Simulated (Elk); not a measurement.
# TaSeS (P3m1) in Elk: further runs

One crystal, TaSeS, is run at these levels: RPBE; tasks: equation of state.

Program: Elk 11.2.3 (patched build). These are calculated values, not measurements. Logs are shortened: lines on timing, memory, paths and dates and some standing lists are left out, and cuts for length are marked.

### 1 The structure

The structure is trigonal, space group P3m1 (No. 156). Conventional cell: a = 3.433 Å, b = 3.433 Å, c = 6.400 Å, α = 90.00°, β = 90.00°, γ = 120.00°. Ta (site symmetry 3m) has 3 S at 2.49 Å and 3 Se at 2.62 Å as nearest neighbours. Se (site symmetry 3m) is surrounded by 3 Ta at 2.62 Å. Around S (site symmetry 3m) lie 3 Ta at 2.49 Å.

The cell comes from a database or a generator and needn't be the stable form of this composition.

### 2 Equation of state, RPBE, 20.47 Å³/atom (volume scaled by 0.94)

The input, run.py:

```python
from ase import Atoms
from dftd3.ase import DFTD3
from dftd4.ase import DFTD4
from ase.calculators.elk import ELK, ElkProfile

atoms = Atoms(['Ta', 'Se', 'S'],
              cell=[[3.3632401885, 0.0000000000, 0.0000000000],
                    [-1.6816200943, 2.9126514423, 0.0000000000],
                    [0.0000000000, 0.0000000000, 6.2693021165]],
              scaled_positions=[[0.0000000000, 0.0000000000, 0.0105970000],
                                [0.6666666667, 0.3333333333, 0.7439080000],
                                [0.3333333333, 0.6666666667, 0.2454950000]],
              pbc=True)
params = {
    'tasks': [[0]],
    'xctype': [100, 117, 130],
    'ngridk': [6, 6, 3],
    'rgkmax': 10.0,
    'gmaxvr': 20.0,
    'lmaxapw': 10,
    'lmaxo': 10,
    'nrmtscf': 1.5,
    'nxlo': 2,
    'lorbcnd': True,
    'nempty': 8,
    'epspot': 1e-06,
    'epsengy': 1e-05,
    'maxscl': 120,
    'stype': 3,
    'swidth': 0.001837466,
    'tforce': True,
}
atoms.calc = ELK(profile=ElkProfile(command="elk", sppath="./"), directory=".", **params)
print("forces (eV/A)")
print(atoms.get_forces().round(5))
print("energy (eV)", atoms.get_potential_energy())
for name, calc in [('D3', DFTD3(method='rpbe', damping='d3zero')), ('D3(BJ)', DFTD3(method='rpbe', damping='d3bj')), ('D4', DFTD4(method='rpbe'))]:
    copy = atoms.copy()
    copy.calc = calc
    print("dispersion", name, "energy (eV)", copy.get_potential_energy())
print("Fermi level (eV)", atoms.calc.get_fermi_level())
```

The input, Ta.in:

```
 'Ta'                                       : spsymb
 'tantalum'                                 : spname
  -73.0000                                  : spzn
   329847.8435                              : spmass
  0.234082E-06    2.4600    44.8877    700    : rminsp, rmt, rmaxsp, nrmt
  21                                        : nstsp
   1   0   1   2.00000  T                   : nsp, lsp, ksp, occsp, spcore
   2   0   1   2.00000  T
   2   1   1   2.00000  T
   2   1   2   4.00000  T
   3   0   1   2.00000  T
   3   1   1   2.00000  T
   3   1   2   4.00000  T
   3   2   2   4.00000  T
   3   2   3   6.00000  T
   4   0   1   2.00000  T
   4   1   1   2.00000  T
   4   1   2   4.00000  T
   4   2   2   4.00000  T
   4   2   3   6.00000  T
   4   3   3   6.00000  F
   4   3   4   8.00000  F
   5   0   1   2.00000  F
   5   1   1   2.00000  F
   5   1   2   4.00000  F
   5   2   2   3.00000  F
   6   0   1   2.00000  F
   1                                        : apword
    0.1500   0  F                           : apwe0, apwdm, apwve
   0                                        : nlx
   7                                        : nlorb
   0   2                                    : lorbl, lorbord
    0.1500   0  F                           : lorbe0, lorbdm, lorbve
    0.1500   1  F
   1   2                                    : lorbl, lorbord
    0.1500   0  F                           : lorbe0, lorbdm, lorbve
    0.1500   1  F
   2   2                                    : lorbl, lorbord
    0.1500   0  F                           : lorbe0, lorbdm, lorbve
    0.1500   1  F
   3   2                                    : lorbl, lorbord
    0.1500   0  F                           : lorbe0, lorbdm, lorbve
    0.1500   1  F
   3   2                                    : lorbl, lorbord
    0.1500   0  F                           : lorbe0, lorbdm, lorbve
   -0.8655   0  T
   0   2                                    : lorbl, lorbord
    0.1500   0  F                           : lorbe0, lorbdm, lorbve
   -2.6690   0  T
   1   2                                    : lorbl, lorbord
    0.1500   0  F                           : lorbe0, lorbdm, lorbve
   -1.3498   0  T
```

The input, Se.in:

```
 'Se'                                       : spsymb
 'selenium'                                 : spname
  -34.0000                                  : spzn
   143935.2749                              : spmass
  0.342997E-06    2.1100    37.1314    500    : rminsp, rmt, rmaxsp, nrmt
  12                                        : nstsp
   1   0   1   2.00000  T                   : nsp, lsp, ksp, occsp, spcore
   2   0   1   2.00000  T
   2   1   1   2.00000  T
   2   1   2   4.00000  T
   3   0   1   2.00000  T
   3   1   1   2.00000  T
   3   1   2   4.00000  T
   3   2   2   4.00000  F
   3   2   3   6.00000  F
   4   0   1   2.00000  F
   4   1   1   2.00000  F
   4   1   2   2.00000  F
   1                                        : apword
    0.1500   0  F                           : apwe0, apwdm, apwve
   0                                        : nlx
   5                                        : nlorb
   0   2                                    : lorbl, lorbord
    0.1500   0  F                           : lorbe0, lorbdm, lorbve
    0.1500   1  F
   1   2                                    : lorbl, lorbord
    0.1500   0  F                           : lorbe0, lorbdm, lorbve
    0.1500   1  F
   2   2                                    : lorbl, lorbord
    0.1500   0  F                           : lorbe0, lorbdm, lorbve
    0.1500   1  F
   2   2                                    : lorbl, lorbord
    0.1500   0  F                           : lorbe0, lorbdm, lorbve
   -1.9444   0  T
   0   2                                    : lorbl, lorbord
    0.1500   0  F                           : lorbe0, lorbdm, lorbve
   -0.6402   0  T
```

The input, S.in:

```
 'S'                                        : spsymb
 'sulphur'                                  : spname
  -16.0000                                  : spzn
   58450.91931                              : spmass
  0.500000E-06    1.9300    35.5775    400    : rminsp, rmt, rmaxsp, nrmt
   7                                        : nstsp
   1   0   1   2.00000  T                   : nsp, lsp, ksp, occsp, spcore
   2   0   1   2.00000  T
   2   1   1   2.00000  T
   2   1   2   4.00000  T
   3   0   1   2.00000  F
   3   1   1   2.00000  F
   3   1   2   2.00000  F
   1                                        : apword
    0.1500   0  F                           : apwe0, apwdm, apwve
   0                                        : nlx
  4    : nlorb
   0   2                                    : lorbl, lorbord
    0.1500   0  F                           : lorbe0, lorbdm, lorbve
    0.1500   1  F
   1   2                                    : lorbl, lorbord
    0.1500   0  F                           : lorbe0, lorbdm, lorbve
    0.1500   1  F
   0   2                                    : lorbl, lorbord
    0.1500   0  F                           : lorbe0, lorbdm, lorbve
   -0.6346   0  T
   2   2
    0.3000   0  F
    0.3000   1  F
```

Potentials or basis: APW+lo converged.

Launch:

```sh
> OMP_NUM_THREADS=4 python run.py
```

INFO.OUT:

```text
┌─────────────────────────┐
│ Elk code version 11.2.3 │
└─────────────────────────┘

All units are atomic (Hartree, Bohr, etc.)

┌─────────────────────────────────────────────────┐
│ Ground-state run starting from atomic densities │
└─────────────────────────────────────────────────┘

Lattice vectors :
   6.355602852       0.000000000       0.000000000
  -3.177801426       5.504113526       0.000000000
   0.000000000       0.000000000       11.84726400

Reciprocal lattice vectors :
  0.9886057159      0.5707717762      -0.000000000
   0.000000000       1.141543552       0.000000000
   0.000000000      -0.000000000      0.5303490584

Unit cell volume      :    414.4405109
Brillouin zone volume :   0.5985182600

Muffin-tin inner radius fraction :   0.1000000000E-01

Nuclei treated as point charges

Species : 1 (Ta)
 parameters loaded from : Ta.in
 name : tantalum
 nuclear charge    :   -73.00000000
 electronic charge :    73.00000000
 atomic mass :    329847.8435
 muffin-tin radius :    2.460000000
 number of radial points in muffin-tin :   1049
 inner part over the whole radius :   0.9875192612E-02
 number on inner part of muffin-tin    :    757
 approximate nuclear radius :   0.1005189763E-03
 number of mesh points to nuclear radius :    410
 atomic positions (lattice), magnetic fields (Cartesian) :
  1 :   0.00000000  0.00000000  0.00000000    0.00000000  0.00000000  0.00000000

Species : 2 (Se)
 parameters loaded from : Se.in
 name : selenium
 nuclear charge    :   -34.00000000
 electronic charge :    34.00000000
 atomic mass :    143935.2749
 muffin-tin radius :    2.110000000
 number of radial points in muffin-tin :    749
 inner part over the whole radius :   0.9954148261E-02
 number on inner part of muffin-tin    :    534
 approximate nuclear radius :   0.7785908700E-04
 number of mesh points to nuclear radius :    273
 atomic positions (lattice), magnetic fields (Cartesian) :
  1 :   0.66666667  0.33333333  0.73331100    0.00000000  0.00000000  0.00000000

Species : 3 (S)
 parameters loaded from : S.in
 name : sulphur
 nuclear charge    :   -16.00000000
 electronic charge :    16.00000000
 atomic mass :    58450.91931
 muffin-tin radius :    1.930000000
 number of radial points in muffin-tin :    597
 inner part over the whole radius :   0.9808907247E-02
 number on inner part of muffin-tin    :    420
 approximate nuclear radius :   0.6195814986E-04
 number of mesh points to nuclear radius :    201
[... 128 lines left out ...]
 Coulomb potential           :     -31069.652863243
 nuclear-nuclear             :     -1371.9059519601
 electron-nuclear            :     -43119.530989959
 Madelung                    :     -22919.481532599
 xc potential                :     -563.37234241073
 exchange                    :     -425.31678155291
 correlation                 :     -6.7401916744299
 electron entropic           :    -0.55779233824805E-03
 total energy                :     -18458.934171802
[... 10 lines left out ...]
 core                        :    74.00000000
 valence                     :    49.00000000
 interstitial                :    6.979041190
 muffin-tins (core leakage)
  species : 1 (Ta)
   atom 1                    :    70.41433110     (  0.1556415263E-05)
  species : 2 (Se)
   atom 1                    :    31.71541472     (  0.3889350570E-03)
  species : 3 (S)
   atom 1                    :    13.89121299     (  0.4196561896E-03)
 total in muffin-tins        :    116.0209588
 total calculated charge     :    122.9991977
 total charge                :    123.0000000
 error                       :   0.8022938127E-03

RMS change in Kohn-Sham potential (target) :   0.5217492716     (  0.1000000000E-05)
Absolute change in total energy (target)   :    1.315181090     (  0.1000000000E-04)

[... 16 loops left out; their totals and residuals stand in TOTENERGY.OUT and RMSDVS.OUT ...]

┌──────────────────┐
│ Loop number : 19 │
└──────────────────┘

Energies :
 Fermi                       :     0.31428947870641
 sum of occupied eigenvalues :     -11192.007626659
 electron kinetic            :      20432.850375773
 core electron kinetic       :      19622.308593470
 Coulomb                     :     -38457.087377296
 Coulomb potential           :     -31061.355822229
 nuclear-nuclear             :     -1371.9059519601
 electron-nuclear            :     -43132.499828994
 Madelung                    :     -22926.409466182
 xc potential                :     -563.50218020350
 exchange                    :     -425.47570037613
 correlation                 :     -6.7435254109599
 electron entropic           :    -0.66891859539809E-03
 total energy                :     -18456.456896228
[... 10 lines left out ...]
 core                        :    74.00000000
 valence                     :    49.00000000
 interstitial                :    6.877683300
 muffin-tins (core leakage)
  species : 1 (Ta)
   atom 1                    :    70.70224495     (  0.1439224121E-05)
  species : 2 (Se)
   atom 1                    :    31.68519875     (  0.3885337101E-03)
  species : 3 (S)
   atom 1                    :    13.73487300     (  0.4236092271E-03)
 total in muffin-tins        :    116.1223167
 total calculated charge     :    122.9991927
 total charge                :    123.0000000
 error                       :   0.8072904413E-03

RMS change in Kohn-Sham potential (target) :   0.3803728804E-07 (  0.1000000000E-05)
Absolute change in total energy (target)   :   0.1091771992E-05 (  0.1000000000E-04)

Convergence targets achieved

┌──────────────────┐
│ Loop number : 20 │
└──────────────────┘

Energies :
 Fermi                       :     0.31428947181067
 sum of occupied eigenvalues :     -11192.007628201
 electron kinetic            :      20432.850375154
 core electron kinetic       :      19622.308592779
 Coulomb                     :     -38457.087378000
 Coulomb potential           :     -31061.355819903
 nuclear-nuclear             :     -1371.9059519601
 electron-nuclear            :     -43132.499832762
 Madelung                    :     -22926.409468049
 xc potential                :     -563.50218345249
 exchange                    :     -425.47570040596
 correlation                 :     -6.7435254123116
 electron entropic           :    -0.66891867162930E-03
 total energy                :     -18456.456897583
[... 10 lines left out ...]
 core                        :    74.00000000
 valence                     :    49.00000000
 interstitial                :    6.877683261
 muffin-tins (core leakage)
  species : 1 (Ta)
   atom 1                    :    70.70224503     (  0.1439224640E-05)
  species : 2 (Se)
   atom 1                    :    31.68519872     (  0.3885337099E-03)
  species : 3 (S)
   atom 1                    :    13.73487299     (  0.4236092244E-03)
 total in muffin-tins        :    116.1223167
 total calculated charge     :    122.9991927
 total charge                :    123.0000000
 error                       :   0.8072904394E-03

┌──────────────────────────────┐
│ Self-consistent loop stopped │
└──────────────────────────────┘

Warning : core states of species 2 leak from the muffin-tin :   0.3885337099E-03

Warning : core states of species 3 leak from the muffin-tin :   0.4236092244E-03

Wrote STATE.OUT

Warning : forces can be off the total's slope at a low rgkmax or by a GGA

Forces :
 species :    1 (Ta)
  atom :    1
   Hellmann-Feynman          :     0.00000000    0.00000000    0.04547808
   IBS                       :    -0.00000000    0.00000000   -0.04749298
   total force               :     0.00000000    0.00000000   -0.00201490
   total magnitude           :     0.00201490
 species :    2 (Se)
  atom :    1
   Hellmann-Feynman          :     0.00000000    0.00000000   -0.43922934
   IBS                       :    -0.00000000    0.00000000    0.42272498
   total force               :     0.00000000    0.00000000   -0.01650436
   total magnitude           :     0.01650436
 species :    3 (S)
  atom :    1
   Hellmann-Feynman          :    -0.00000000    0.00000000    0.47549676
   IBS                       :     0.00000000    0.00000000   -0.45697751
   total force               :     0.00000000    0.00000000    0.01851925
   total magnitude           :     0.01851925
```

Wall time 4.7 min (4 threads of Arm Neoverse V1, shared host); peak memory 0.6 GiB.

Results:

| Item | Value |
| --- | --- |
| Free energy | -502225.7774 eV |
| Largest force | 0.952 eV/Å |
| Band gap on the k mesh | none (metal or under the smearing width) |
| Density of states at the Fermi level | 2.25 states/eV per cell |

Caveat: this functional lacks dispersion, which binds the layers, so the pressure and a relaxed spacing across them are unreliable; forces at this basis size can be off by some per cent; some core charge leaks from the spheres.

### 3 Equation of state, RPBE, 20.91 Å³/atom (volume scaled by 0.96)

run.py: that of step 2 with these lines changed.

```diff
@@ -6,5 +6,5 @@
 atoms = Atoms(['Ta', 'Se', 'S'],
-              cell=[[3.3632401885, 0.0000000000, 0.0000000000],
-                    [-1.6816200943, 2.9126514423, 0.0000000000],
-                    [0.0000000000, 0.0000000000, 6.2693021165]],
+              cell=[[3.3869257589, 0.0000000000, 0.0000000000],
+                    [-1.6934628795, 2.9331637480, 0.0000000000],
+                    [0.0000000000, 0.0000000000, 6.3134535860]],
               scaled_positions=[[0.0000000000, 0.0000000000, 0.0105970000],
```

Ta.in is that of step 2.

Se.in is that of step 2.

S.in is that of step 2.

Potentials or basis: APW+lo converged.

Launch:

```sh
> OMP_NUM_THREADS=4 python run.py
```

Wall time 4.9 min (4 threads of Arm Neoverse V1, shared host); peak memory 0.6 GiB.

It converged, with:

```
Free energy                          : -502225.8482 eV
Largest force                        : 0.605 eV/Å
Band gap on the k mesh               : none (metal or under the smearing width)
Density of states at the Fermi level : 2.25 states/eV per cell
```

Caveat: this functional lacks dispersion, which binds the layers, so the pressure and a relaxed spacing across them are unreliable; forces at this basis size can be off by some per cent; some core charge leaks from the spheres.

### 4 Equation of state, RPBE, 21.34 Å³/atom (volume scaled by 0.98)

run.py: that of step 3 with these lines changed.

```diff
@@ -6,5 +6,5 @@
 atoms = Atoms(['Ta', 'Se', 'S'],
-              cell=[[3.3869257589, 0.0000000000, 0.0000000000],
-                    [-1.6934628795, 2.9331637480, 0.0000000000],
-                    [0.0000000000, 0.0000000000, 6.3134535860]],
+              cell=[[3.4102846058, 0.0000000000, 0.0000000000],
+                    [-1.7051423029, 2.9533931028, 0.0000000000],
+                    [0.0000000000, 0.0000000000, 6.3569960212]],
               scaled_positions=[[0.0000000000, 0.0000000000, 0.0105970000],
```

Ta.in is that of step 3.

Se.in is that of step 3.

S.in is that of step 3.

Launch:

```sh
> OMP_NUM_THREADS=4 python run.py
```

Run time: 5 min. Hardware: 4 threads of Arm Neoverse V1, shared host; peak memory 0.61 GiB.

Results (log left out):

| Property | Result |
| --- | --- |
| Free energy | -502225.8962 eV |
| Largest force | 0.283 eV/Å |
| Band gap on the k mesh | none (metal or under the smearing width) |
| Density of states at the Fermi level | 2.27 states/eV per cell |

Caveat: this functional lacks dispersion, which binds the layers, so the pressure and a relaxed spacing across them are unreliable; forces at this basis size can be off by some per cent; some core charge leaks from the spheres.

### 5 Equation of state, RPBE, 21.78 Å³/atom

run.py: that of step 4 with these lines changed.

```diff
@@ -6,5 +6,5 @@
 atoms = Atoms(['Ta', 'Se', 'S'],
-              cell=[[3.4102846058, 0.0000000000, 0.0000000000],
-                    [-1.7051423029, 2.9533931028, 0.0000000000],
-                    [0.0000000000, 0.0000000000, 6.3569960212]],
+              cell=[[3.4333277683, 0.0000000000, 0.0000000000],
+                    [-1.7166638842, 2.9733490669, 0.0000000000],
+                    [0.0000000000, 0.0000000000, 6.3999500000]],
               scaled_positions=[[0.0000000000, 0.0000000000, 0.0105970000],
```

Ta.in is that of step 4.

Se.in is that of step 4.

S.in is that of step 4.

Launch:

```sh
> OMP_NUM_THREADS=4 python run.py
```

Run time: 5.1 min. Hardware: 4 threads of Arm Neoverse V1, shared host; peak memory 0.63 GiB.

It converged, with:

```yaml
Free_energy: -502225.9236 eV
Largest_force: 0.119 eV/Å
Band_gap_on_the_k_mesh: none (metal or under the smearing width)
Density_of_states_at_the_Fermi_level: 2.29 states/eV per cell
```

Caveat: this functional lacks dispersion, which binds the layers, so the pressure and a relaxed spacing across them are unreliable; forces at this basis size can be off by some per cent; some core charge leaks from the spheres.

### 6 Equation of state, RPBE, 22.21 Å³/atom (volume scaled by 1.02)

run.py: that of step 5 with these lines changed.

```diff
@@ -6,5 +6,5 @@
 atoms = Atoms(['Ta', 'Se', 'S'],
-              cell=[[3.4333277683, 0.0000000000, 0.0000000000],
-                    [-1.7166638842, 2.9733490669, 0.0000000000],
-                    [0.0000000000, 0.0000000000, 6.3999500000]],
+              cell=[[3.4560657009, 0.0000000000, 0.0000000000],
+                    [-1.7280328505, 2.9930406942, 0.0000000000],
+                    [0.0000000000, 0.0000000000, 6.4423350100]],
               scaled_positions=[[0.0000000000, 0.0000000000, 0.0105970000],
```

Ta.in is that of step 5.

Se.in is that of step 5.

S.in is that of step 5.

Potentials or basis: APW+lo converged.

Launch:

```sh
> OMP_NUM_THREADS=4 python run.py
```

It took 5.3 min on 4 threads of Arm Neoverse V1, shared host; peak memory 0.64 GiB.

Results (log left out):

```
Free energy                          : -502225.9326 eV
Largest force                        : 0.395 eV/Å
Band gap on the k mesh               : none (metal or under the smearing width)
Density of states at the Fermi level : 2.31 states/eV per cell
```

Caveat: this functional lacks dispersion, which binds the layers, so the pressure and a relaxed spacing across them are unreliable; forces at this basis size can be off by some per cent; some core charge leaks from the spheres.

(Part 1 of 2 ends here.)
